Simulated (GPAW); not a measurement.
# CdSnAs2 (I-42d) in GPAW: notebook

Aim: see how the results for CdSnAs2 move with the level of theory and the settings. Levels: LDA, PBEsol. Tasks: dielectric tensor.

Program: GPAW 26.7.0. These are calculated values, not measurements. Logs are shortened: lines on timing, memory, paths and dates and some standing lists are left out, and cuts for length are marked. The log counts tension as positive stress, the text compression.

**Experimental background.**

From a printed reference work, data compilation, original work of 1975, for a bulk crystal of CdSnAs2 at 300 K: band gap 0.26 eV (direct).

How close the calculation comes is told below.

## 1. The structure

It takes space group I-42d (No. 122, tetragonal). Conventional cell: a = 6.146 Å, b = 6.146 Å, c = 12.042 Å, α = 90.00°, β = 90.00°, γ = 90.00°. Around Sn (site symmetry -4) lie 4 As at 2.63 Å. Around Cd (site symmetry -4) lie 4 As at 2.66 Å. As (site symmetry 2) has 2 Sn at 2.63 Å and 2 Cd at 2.66 Å as nearest neighbours.

The cell is a database's computed one.

## 2. Dielectric tensor, LDA

run.py reads:

```python
import numpy as np
from ase import Atoms
from ase.dft.bandgap import bandgap
from ase.io import write
from gpaw import GPAW, PW
from gpaw.response.df import DielectricFunction

atoms = Atoms(['Sn', 'Sn', 'Cd', 'Cd', 'As', 'As', 'As', 'As'],
              cell=[[-3.0730450726, 3.0730450726, 6.021164528],
                    [3.0730450726, -3.0730450726, 6.021164528],
                    [3.0730450726, 3.0730450726, -6.021164528]],
              scaled_positions=[[0.5, 0.5, 0.0],
                                [0.25, 0.75, 0.5],
                                [0.75, 0.25, 0.5],
                                [0.0, 0.0, 0.0],
                                [0.875, 0.37964141, 0.00464141],
                                [0.12964141, 0.125, 0.50464141],
                                [0.375, 0.87035859, 0.99535859],
                                [0.62035859, 0.625, 0.49535859]],
              pbc=True)

calc = GPAW(mode=PW(450),
            xc='LDA',
            kpts={'size': (4, 4, 4), 'gamma': True},
            occupations={'name': 'fermi-dirac', 'width': 0.001},
            nbands=57,
            convergence={'density': 1e-06},
            maxiter=150,
            txt='gpaw.txt')
atoms.calc = calc
energy = atoms.get_potential_energy()
calc.write('gs.gpw')
write('result.traj', atoms)
print(f'Energy: {energy:.6f} eV')
print('Fermi level:', round(calc.get_fermi_level(), 4), 'eV')
print(f'Gap: {bandgap(calc)[0]:.4f} eV, direct: {bandgap(calc, direct=True)[0]:.4f} eV')

for size in [(4, 4, 4), (5, 5, 5)]:
    name = 'x'.join(str(n) for n in size)
    dense = calc.fixed_density(kpts={'size': size, 'gamma': True},
                               nbands=106, convergence={'bands': 100, 'eigenstates': 1e-7},
                               update_fermi_level=True, txt=f'dense-{name}.txt')
    dense.write(f'{name}.gpw', mode='all')
    df = DielectricFunction(f'{name}.gpw', frequencies=np.array([0.0]), hilbert=False, eta=0.001,
                            ecut=80, nbands=100, intraband=False, txt=f'df-{name}.txt')
    for xc in ['RPA', 'LR0.3', 'Bootstrap']:
        for direction in ['x', 'y', 'z', [0, 1, 1], [1, 0, 1], [1, 1, 0]]:
            e0, e = df.get_macroscopic_dielectric_constant(xc=xc, direction=direction)
            print(f'{name} {xc} {direction}: {e0:.4f} without, {e:.4f} with local fields')
```

Potentials or basis: the program's PAW data sets (release 1.2.1) made for this functional, pw.

The run is started by

```bash
OMP_NUM_THREADS=1 python run.py
```

gpaw.txt:

```text
__  _  _
 | _ |_)|_||  |
 |__||  | ||/\| - 26.7.0

Input parameters:
  mode=PW(ecut=450.00000000000006),
  convergence={'density': 1e-06},
  kpts=MonkhorstPack(size=(4, 4, 4), gamma=True),
  maxiter=150,
  nbands=57,
  occupations=Occupations(name='fermi-dirac', width=0.001),
  xc=XC(name='LDA')

Diagonalizing LCAO Hamiltonian
Converting LCAO to pw mode

        As

           Sn
               As
             Cd

                  Sn
                       As

           Cd
                As

Atoms  # Å, Bohr magnetons
|   | symbol |         x |        y |         z |    initial magnetic moments |
|---|--------|-----------|----------|-----------|-----------------------------|
| 0 |     Sn |  0.000000 | 0.000000 |  6.021165 | ( 0.0000,  0.0000,  0.0000) |
| 1 |     Sn |  3.073045 | 0.000000 |  3.010582 | ( 0.0000,  0.0000,  0.0000) |
| 2 |     Cd | -0.000000 | 3.073045 |  3.010582 | ( 0.0000,  0.0000,  0.0000) |
| 3 |     Cd |  0.000000 | 0.000000 |  0.000000 | ( 0.0000,  0.0000,  0.0000) |
| 4 |     As | -1.507996 | 1.536523 |  7.526456 | ( 0.0000,  0.0000,  0.0000) |
| 5 |     As |  1.536523 | 1.565049 | -1.505291 | ( 0.0000,  0.0000,  0.0000) |
| 6 |     As |  4.581041 | 1.536523 |  1.505291 | ( 0.0000,  0.0000,  0.0000) |
| 7 |     As |  1.536523 | 1.507996 |  4.515873 | ( 0.0000,  0.0000,  0.0000) |

Unit cell  # Å
| periodic |         x |         y |         z |  lengths |     angles |
|----------|-----------|-----------|-----------|----------|------------|
|      yes | -3.073045 |  3.073045 |  6.021165 | 7.425741 | 131.107828 |
|      yes |  3.073045 | -3.073045 |  6.021165 | 7.425741 | 131.107828 |
|      yes |  3.073045 |  3.073045 | -6.021165 | 7.425741 |  71.641819 |

Number of symmetries: 4
Symmetry operations  # r_c * U_cc + t_c -> r_c
|   | kind |            matrix            |
|---|------|------------------------------|
| 0 |  E   |  1, 0, 0,  0, 1, 0,  0, 0, 1 |
| 1 |  C2  |  0, 1, 0,  1, 0, 0, -1,-1,-1 |
| 2 |  S4  |  0, 0, 1, -1,-1,-1,  0, 1, 0 |
| 3 |  S4  | -1,-1,-1,  0, 0, 1,  1, 0, 0 |

BZ-sampling:
  Number of BZ points: 64
  Number of IBZ points: 14

  Monkhorst-Pack size: [4, 4, 4]
  Monkhorst-Pack shift: [0.125, 0.125, 0.125]

K-points  # in reciprocal-cell coordinates
|     |                                coordinates |     weight |
|-----|--------------------------------------------|------------|
|   0 | (  0.00000000,   0.00000000,   0.00000000) | 0.01562500 |
|   1 | (  0.25000000,  -0.25000000,   0.00000000) | 0.06250000 |
|   2 | (  0.25000000,  -0.25000000,   0.25000000) | 0.06250000 |
|   3 | (  0.25000000,   0.00000000,   0.00000000) | 0.12500000 |
|   4 | (  0.25000000,   0.25000000,  -0.25000000) | 0.03125000 |
|   5 | (  0.25000000,   0.25000000,   0.25000000) | 0.03125000 |
|   6 | (  0.50000000,   0.00000000,   0.25000000) | 0.12500000 |
|   7 | (  0.50000000,   0.00000000,   0.50000000) | 0.06250000 |
|   8 | (  0.50000000,   0.25000000,   0.00000000) | 0.12500000 |
|   9 | (  0.50000000,   0.25000000,   0.25000000) | 0.12500000 |
| ... |                                            |            |
|  13 | (  0.50000000,   0.50000000,   0.50000000) | 0.01562500 |

Plane wave coefficients: 4960
Cutoff: 450.00000000000006 eV

Spin-components: 1 (collinear spins)
Bands:           57
Projectors:      44
Spin-degeneracy: 2
Datatype:        complex128

Parallelization:
  kpt:    1
  domain: 1
  band:   1

Density:
  Valence electrons: 72.0
  Components: 1
  Grid points: [40 40 40]
  Charge: 0.0  # |e|

Potential:
  Grid points: [40 40 40]

species:
  Sn:
    name:    Tin
    Z:       50.0
    valence: 14
    core:    36
    charge:  0.0  # [|e|]
    compensation charges:
      type: gauss
      rc: 0.38  # [Å]
      lmax: 2
    cutoffs:
      filter: 2.23  # [Å]
      core: 2.35  # [Å]
    projectors
    | kind |    occ | energy [eV] | rcut [Å] |
    |------|--------|-------------|----------|
    |   5s |  2.000 |     -10.799 |    1.201 |
    |   5p |  2.000 |      -3.869 |    1.270 |
    |   4d | 10.000 |     -25.910 |    1.185 |
    |    s |        |      16.413 |    1.201 |
    |    p |        |      23.342 |    1.270 |
    |    d |        |       1.302 |    1.185 |

    Using partial waves for Sn as LCAO basis

  Cd:
    name:    Cadmium
    Z:       48.0
    valence: 12
    core:    36
    charge:  0.0  # [|e|]
    compensation charges:
      type: gauss
      rc: 0.38  # [Å]
      lmax: 2
    cutoffs:
      filter: 2.12  # [Å]
      core: 2.62  # [Å]
    projectors
    | kind |    occ | energy [eV] | rcut [Å] |
    |------|--------|-------------|----------|
    |   5s |  2.000 |      -5.950 |    1.191 |
    |   5p |  0.000 |      -1.328 |    1.228 |
    |   4d | 10.000 |     -11.904 |    1.164 |
    |    s |        |      21.261 |    1.191 |
    |    p |        |      25.883 |    1.228 |
    |    d |        |      15.307 |    1.164 |

    Using partial waves for Cd as LCAO basis

  As:
    name:    Arsenic
    Z:       33.0
    valence: 5
    core:    28
    charge:  0.0  # [|e|]
    compensation charges:
      type: gauss
      rc: 0.33  # [Å]
      lmax: 2
    cutoffs:
      filter: 1.87  # [Å]
      core: 2.96  # [Å]
    projectors
    | kind |    occ | energy [eV] | rcut [Å] |
    |------|--------|-------------|----------|
    |   4s |  2.000 |     -14.691 |    1.058 |
    |   4p |  3.000 |      -5.342 |    1.058 |
    |    s |        |      12.520 |    1.058 |
    |    p |        |      21.869 |    1.058 |
    |    d |        |       0.000 |    1.058 |

    Using partial waves for As as LCAO basis

Reference energy: -885482.738221  # eV

eigensolver:
  PPCG
  Converge bands: occupied
  niter=2

density mixing:
  MSR1-Mixer
  Pratt-step length: 0.05
  Maximum mixing coefficient: 0.75
  Old densities: 10
  SVD Regularization: 0.005
  Good broyden scale: 1.0
  Trust region scale: 1.0
  Backstep threshold: 4.0
  History deletion threshold: 6.0
  Fourier metric: weight=20.0, sigma=0.015

occupation numbers:
  Fermi-Dirac:
    width: 0.0010  # eV

poisson solver:
  ecut: 3600.0000000000005  # eV

xc functional:
  name: None

convergence criteria:
- Maximum integral of absolute [dens]ity change: 1e-06 electrons / valence electron
- Maximum [total energy] change in last 3 cyles: 0.0005 eV / valence electron
- Maximum integral of absolute [eigenst]ate change: 4e-08 eV^2 / valence electron
maximum number of iterations: 150

SCF iterations
|iter     | |      energy | eigst |  dens |
|---------|-|-------------|-------|-------|
|iter:   1| |  -35.845143 | -0.00 |       |
|iter:   2| |  -35.691094 | -1.97 | -1.21 |
|iter:   3| |  -35.104777 | -1.45 | -1.25 |
|iter:   4| |  -34.910845 | -2.05 | -1.68 |
|iter:   5| |  -34.877961 | -3.17 | -2.03 |
|iter:   6| |  -34.876793c| -4.28 | -2.37 |
|iter:   7| |  -34.876807c| -5.51 | -3.25 |
|iter:   8| |  -34.876813c| -6.55 | -3.79 |
|iter:   9| |  -34.876813c| -7.55c| -4.40 |
|iter:  10| |  -34.876813c| -7.60c| -4.85 |
|iter:  11| |  -34.876813c| -8.11c| -5.38 |
|iter:  12| |  -34.876813c| -8.44c| -5.98 |
|iter:  13| |  -34.876813c| -8.85c| -6.29c|

Converged in 13 steps
Energy contributions relative to reference atoms: (reference = -885482.738221)

Energy contributions:
  Kinetic:          55.501091
  Coulomb:         -52.289137
  Zero:              0.231819
  External:          0.000000
  Xc:              -38.320587
  Entropy:          -0.000000
  Spinorbit:         0.000000
  ----------------------------
  Free energy:     -34.876813
  Extrapolated:    -34.876813

dipole moment: (-20.517327, -20.773324, 0.370043)  # |e|*Ang

Fermi level: 4.173
Eigenvalues  # (at kpt = [0.000, 0.000, 0.000])
| band index |      eig [eV] | occ [0-2] |
|------------|---------------|-----------|
|          0 |       -17.304 |     2.000 |
|        ... |               |           |
|         28 |         0.775 |     2.000 |
|         29 |         1.051 |     2.000 |
|         30 |         1.247 |     2.000 |
|         31 |         2.089 |     2.000 |
|         32 |         2.089 |     2.000 |
|         33 |         3.553 |     2.000 |
[... 8 lines left out ...]
|         42 |         8.080 |     0.000 |
|         43 |         8.306 |     0.000 |
|        ... |               |           |
|         56 |        13.767 |     0.000 |

Gap: 0.116 eV
Transition (v -> c):
  (s=0, k=0, n=35, [0.00, 0.00, 0.00]) -> (s=0, k=0, n=36, [0.00, 0.00, 0.00])
No difference between direct/indirect transitions
# Writing to gs.gpw (mode='')
```

Run time: 14 min. Hardware: 1 thread of Intel Xeon 6975P-C (Granite Rapids), shared host; peak memory 1.2 GiB.

What came out:

* Free energy: -34.8768 eV
* Band gap on the k mesh: 0.12 eV, direct
* Electronic dielectric tensor (diagonal): 17.84, 17.84, 21.23

Electronic dielectric tensor:
```
17.84  0.00  0.00
 0.00 17.84  0.00
 0.00  0.00 21.23
```

Caveat: the dielectric constant isn't converged in the k mesh; the gap is small at this level, which inflates the dielectric constant; the long-wavelength limit can be off by several per cent where d states take part; spin-orbit coupling is left out, which moves the levels of the heavy elements; an odd mesh through Γ misses points on the zone boundary, where band edges often lie.

(Part 1 of 2 ends here.)
